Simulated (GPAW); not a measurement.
Write an ASE script for GPAW 26.7.0 that does the following.

```yaml
Task: relaxation of cell and atoms
Functional: RPBE
Dispersion: D4
Potentials_or_basis: the program's PAW data sets (release 1.2.1) made for this functional
Cutoff: 800 eV
Basis: pw
k_mesh: 8 × 8 × 8
Occupations: fermi-dirac, width 0.05 eV
Spin: no spin polarisation
Maxiter: 150
Optimizer: FIRE
Fmax: 0.02 eV/Å
Max_steps: 40
Convergence: density=1e-05 forces=0.0001
```

The structure of BeTe lies in BeTe.xyz:

```xyz
2
Lattice="0.0000000000 2.7700000000 2.7700000000 2.7700000000 0.0000000000 2.7700000000 2.7700000000 2.7700000000 0.0000000000" Properties=species:S:1:pos:R:3 pbc="T T T"
Te     4.1550000000      4.1550000000      4.1550000000
Be     0.0000000000      0.0000000000      0.0000000000
```

These files were run (other wordings do the same):

run.py

```python
from ase.calculators.mixing import SumCalculator
from ase.filters import FrechetCellFilter
from ase.io import read, write
from ase.optimize import FIRE
from dftd4.ase import DFTD4
from gpaw import GPAW, PW

atoms = read('BeTe.xyz')

calc = GPAW(mode=PW(800),
            xc='RPBE',
            kpts={'size': (8, 8, 8), 'gamma': True},
            occupations={'name': 'fermi-dirac', 'width': 0.05},
            nbands=11,
            convergence={'density': 1e-05, 'forces': 0.0001},
            maxiter=150,
            txt='gpaw.txt')
atoms.calc = SumCalculator([calc, DFTD4(method='rpbe')])
opt = FIRE(FrechetCellFilter(atoms), trajectory='relax.traj', logfile='-')
done = opt.run(fmax=0.02, steps=40)
calc.write('gs.gpw')
write('result.traj', atoms)
print('Converged:', done)
print('Cell:', atoms.cell.cellpar().round(4))
print('Volume:', round(atoms.get_volume(), 4))
print(atoms.get_scaled_positions().round(5))
```

Potentials or basis: the program's PAW data sets (release 1.2.1) made for this functional, pw.

Launch:

```console
$ OMP_NUM_THREADS=1 python run.py
```

It gave:

```json
{
 "Relaxed volume": "21.57 Å³/atom",
 "Relaxed cell": "a = 3.937 Å, b = 3.937 Å, c = 3.937 Å, α = 60.00°, β = 60.00°, γ = 60.00°",
 "Space group after relaxing (to 0.05 Å)": "F-43m (No. 216)",
 "Energy gained by relaxing": "0.8 meV/atom",
 "Ionic steps": "5",
 "Pressure after relaxing": "-0.1 GPa",
 "Band gap on the k mesh": "1.98 eV, indirect (least direct gap 3.62 eV)",
 "Dispersion energy per atom": "-0.637 eV"
}
```

Caveat: the real-space grid changes only in steps as the cell moves; spin-orbit coupling is left out, which moves the levels of the heavy elements.

It took 100 s on 1 thread of Arm Neoverse V2, on a shared host, peak memory 0.28 GiB.
